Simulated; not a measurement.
# Point defect: Mn on a Ga site in GaN

All numbers below come from an electronic-structure code, DFT LDA, scalar-relativistic, plane waves, PAW. (420 eV cutoff, 2×2×2 k-mesh, shifted by half a step, Gaussian smearing of 0.01 eV, collinear spin)

Host crystal, relaxed:

```
CELL_PARAMETERS angstrom
3.15180 0.00000 0.00000
-1.57590 2.72954 0.00000
0.00000 0.00000 5.13848
ATOMIC_POSITIONS crystal
Ga 0.66667 0.33333 0.49930
Ga 0.33333 0.66667 0.99930
N 0.66667 0.33333 0.87570
N 0.33333 0.66667 0.37570
```

Supercell of 36 atoms, rows in host cell vectors: 1 -1 1; 1 2 1; -2 -1 1. Atoms relax at the host's cell from a start displaced at random by 0.06 Å near the defect, so other minima may exist. The cell is small, so energies carry finite-size errors of tenths of an eV. The host's Kohn–Sham gap is 2.13 eV. Charged cells are corrected for image charges with the computed static dielectric tensor (mean 10.0) and aligned with the host's potential at far atoms (alignment terms reach 0.12 eV). No band-filling term is added, and the Fermi level counts from the host's valence band top.

Defect: Mn on a Ga site set at (0.667, 0.333, 0.499) of the host cell. Before relaxation its nearest neighbours are 4 N at 1.93 Å.

```json
{"charge": "0", "over the neutral state (eV)": "0.00", "moment (μB)": "4.00", "largest move (Å)": "0.04", "atoms near the site": "3 N at 1.93 Å, 1 N at 1.96 Å"}
{"charge": "-1", "over the neutral state (eV)": "1.73", "moment (μB)": "5.00", "largest move (Å)": "0.11", "atoms near the site": "1 N at 2.01 Å, 3 N at 2.02 Å"}
```

Among the charges computed the stable one is 0 at the valence band top, changing to -1 at 1.73 eV. In charge 0 the cell has partly filled bands: a level of the defect may be part filled, the carrier may sit in the host's bands, or levels may cross between the k points, so transitions that involve it are doubtful.

Cost: 3 runs of about 46 core-minutes in all, on AMD EPYC (Zen 3) (shared hosts).